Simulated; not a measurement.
A plane-wave DFT run (scalar-relativistic PAW potentials unless the input names others): input and command.

```yaml
crystal:
  lattice:
    - [3.8467234434, 0.0, 0.0]
    - [-1.9233617217, 3.3313602233, 0.0]
    - [0.0, 0.0, 12.5902250239]
  atoms:
    - { symbol: Zn, position: [0.0, 0.0, 0.0009283168] }
    - { symbol: Zn, position: [0.0, 0.0, 0.499172377] }
    - { symbol: Zn, position: [0.3333333333, 0.6666666667, 0.2506285483] }
    - { symbol: Zn, position: [0.6666666667, 0.3333333333, 0.7494204791] }
    - { symbol: S, position: [0.0, 0.0, 0.1843111966] }
    - { symbol: S, position: [0.0, 0.0, 0.690268199] }
    - { symbol: S, position: [0.3333333333, 0.6666666667, 0.4376356863] }
    - { symbol: S, position: [0.6666666667, 0.3333333333, 0.9376351967] }
basis:
  ecutwfc: 420
kpoints:
  mp_grid: { grid: [12, 12, 2] }
hamiltonian:
  xc: pbe
  hubbard: { sites: [{ species: Zn, l: f, u_eff: 30.0 }] }
scf:
  occupations: { method: gaussian, width: 0.05 }
  max_iter: 80
output:
  forces: true
  eigenvalues: true
  stress: true
```

```bash
dft run input.yaml --threads 2 --pin off --max-ram 5120MiB --backend cpu --events-out ev --progress --plain --runs-dir out
```

Problem. What is wrong with this input?

Solution. The program refuses it, because of a U on a shell that isn't there (hamiltonian.hubbard: not typed → {"sites": [{"species": "Zn", "l": "f", "u_eff": 30.0}]}). Without that key it is accepted.

Abridged log:
```
Error: inconsistent input (hamiltonian.hubbard.sites[].l, hamiltonian.hubbard.sites[].shell): the file of Zn doesn't list 4f, and it can't be added: PBE doesn't bind the shell 4f of the free atom, whose level lies at +1.11 eV. Type an atom or ion with it (hamiltonian.pseudopotentials.projection_atoms), take another file or name another shell
```

Cost: 1 run of about 0.0058 core-minutes, on Intel Xeon Processor @ 2.50GHz (Skylake/Cascade Lake) (shared hosts).